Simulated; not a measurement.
Runs of the program on HfC. It takes space group Fm-3m (No. 225, cubic). The conventional cell has a = 4.650 Å, b = 4.650 Å, c = 4.650 Å, α = 90.00°, β = 90.00°, γ = 90.00°. Hf (site symmetry m-3m) has 6 C at 2.33 Å as nearest neighbours. Around C (site symmetry m-3m) lie 6 Hf at 2.33 Å.

| task | level | potentials or basis | spin | cell | k mesh | cutoff (eV) | smearing | pressure (GPa) | relaxed volume (Å³/atom) |
| --- | --- | --- | --- | --- | --- | --- | --- | --- | --- |
| relaxation of cell and atoms | PBEsol+D3(BJ) | all-electron LAPW, scalar-relativistic | off | relaxed | 10 × 10 × 10 | - | fermi-dirac 0.05 eV | 0.0 | 11.99 |
| relaxation of cell and atoms | RPBE | all-electron LAPW, scalar-relativistic | off | relaxed | 10 × 10 × 10 | - | fermi-dirac 0.05 eV | 0.0 | 12.80 |
| relaxation of cell and atoms | revPBE | all-electron LAPW, scalar-relativistic | off | relaxed | 10 × 10 × 10 | - | fermi-dirac 0.05 eV | 0.0 | (a) |
| relaxation of cell and atoms | LDA | all-electron LAPW, scalar-relativistic | off | relaxed | 10 × 10 × 10 | - | fermi-dirac 0.05 eV | 0.0 | 11.96 |
| band structure | PBEsol | all-electron LAPW, relativistic spinors | SOC, no magnetisation | as given | 7 × 7 × 7 | 303 | fermi-dirac 0.05 eV | -7.1 | - |
| single point | PBEsol | all-electron LAPW, scalar-relativistic | off | as given | 10 × 10 × 10 | 302 | gaussian 0.1 eV | (b) | - |
| band structure | r2SCAN | all-electron LAPW, scalar-relativistic | off | as given | 10 × 10 × 10 | 303 | fermi-dirac 0.05 eV | -1.4 | - |

Alike in all rows: basis error allowed 0.001 eV/atom.

Problem. Estimate the missing entries.

Solution. (a) 12.75; (b) -6.5.

Caveats: the k mesh is thin for a metal, which can move the energy by tens of meV per atom (some runs).

Runs at the PBE level aren't shown here.

Wall-clock times with 2 atoms in the input: PBEsol single point, 10 s; r2SCAN band structure, 16 s; PBEsol+D3(BJ) cell relaxation, 27 s; revPBE cell relaxation, 28 s; LDA cell relaxation, 28 s; RPBE cell relaxation, 31 s; PBEsol band structure with spin-orbit coupling, 61 s. They ran on one thread of Arm Neoverse V2. The times give a sense of scale, and aren't a controlled comparison. The hosts were shared, so the times are rough. The program was a development build.
